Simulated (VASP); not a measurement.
Ti3Sn:

```
Ti Sn
1.0
     5.91218    0.00000    0.00000
    -2.95609    5.12010    0.00000
     0.00000    0.00000    4.75622
Ti Sn
6 2
Direct
  0.16425 0.32850 0.75000
  0.67150 0.83575 0.75000
  0.16425 0.83575 0.75000
  0.83575 0.67150 0.25000
  0.32850 0.16425 0.25000
  0.83575 0.16425 0.25000
  0.66667 0.33333 0.75000
  0.33333 0.66667 0.25000
```

The cell is a database's computed one.

| Item | Value |
| --- | --- |
| Program | VASP 6.6.1 |
| Task | relaxation of cell and atoms |
| Functional | PBEsol |
| Potentials or basis | VASP PAW PBE potentials, release 64 (Ti_sv, Sn_d) |
| Cutoff | 600 eV |
| k mesh | 9 × 9 × 8 |
| Occupations | methfessel-paxton, width 0.1 eV |
| Spin | no spin polarisation |

At the start: pressure -4.3 GPa; volume 18.00 Å³/atom.

Problem. How do energy, volume and symmetry change on relaxing?

Solution. Over 3 steps the energy falls by 9.2 meV/atom and the volume is 17.34 Å³/atom (-3.6 %); space group P6_3/mmc (No. 194, to 0.05 Å).

The path:
```
step  energy change (eV)  largest force (eV/Å)  pressure (GPa)  volume (Å³)
   1              0.0000                0.0277           -4.35       143.98
   2             -0.0073                0.0090            4.66       134.03
   3             -0.0736                0.0082           -0.04       138.75
```

Final structure:
```xyz
8
Lattice="5.8397 0.0000 0.0000 -2.9199 5.0574 0.0000 0.0000 0.0000 4.6981" Properties=species:S:1:pos:R:3 pbc="T T T"
Ti    0.0000    1.6607    3.5235
Ti    1.4817    4.2270    3.5235
Ti   -1.4817    4.2270    3.5235
Ti    2.9199    3.3967    1.1745
Ti    1.4382    0.8303    1.1745
Ti    4.4015    0.8303    1.1745
Sn    2.9199    1.6858    3.5235
Sn    0.0000    3.3716    1.1745
```

Caveat: the PAW data sets were made with another functional, which shifts forces and pressure a little.

The PBEsol cell relaxation behind this (8 atoms in its input) took 8.1 min of wall time on 2 MPI ranks of Intel Xeon 6975P-C (Granite Rapids). Command: `mpirun -np 2 vasp_std > vasp.out`. The host was shared with other jobs.
